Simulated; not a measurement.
**CdO2: the effect of functional**

CdO2:

```xyz
3
Lattice="3.4053 0.0000 0.0000 -1.7026 2.9490 0.0000 0.0000 0.0000 4.0634" Properties=species:S:1:pos:R:3 pbc="T T T"
Cd    0.0000    0.0000    0.0000
O     0.0000    1.9660    0.9924
O     1.7026    0.9830    3.0710
```

The cell comes from a database or a generator and needn't be the stable form of this composition.

The cell isn't the ideal one: volume scaled by 0.94.

Alike in all runs:

```yaml
Program: an electronic-structure code
Task: single point
Potentials_or_basis: all-electron LAPW, scalar-relativistic
Cutoff: 325 eV (chosen from the basis error)
Basis_error_allowed: 0.002 eV/atom
k_mesh: 9 × 9 × 7
Occupations: fermi-dirac, width 0.05 eV
Spin: no spin polarisation
```

| functional | pressure (GPa) | largest force (eV/Å) |
| --- | --- | --- |
| LDA | -10.8 | 0.17 |
| PBEsol | -6.1 | 0.02 |
| r2SCAN | ? | ? |

Problem. What does the run with functional r2SCAN give?

Solution. Pressure -5.1 GPa; largest force 0.08 eV/Å.

Wall-clock times with 3 atoms in the input: LDA single point, 10 s; PBEsol single point, 11 s; r2SCAN single point, 12 s. They ran on 2 threads of Intel Xeon Platinum 8488C (Sapphire Rapids). This isn't a like-for-like benchmark. The hosts were shared, so the times are rough. The program was a development build.
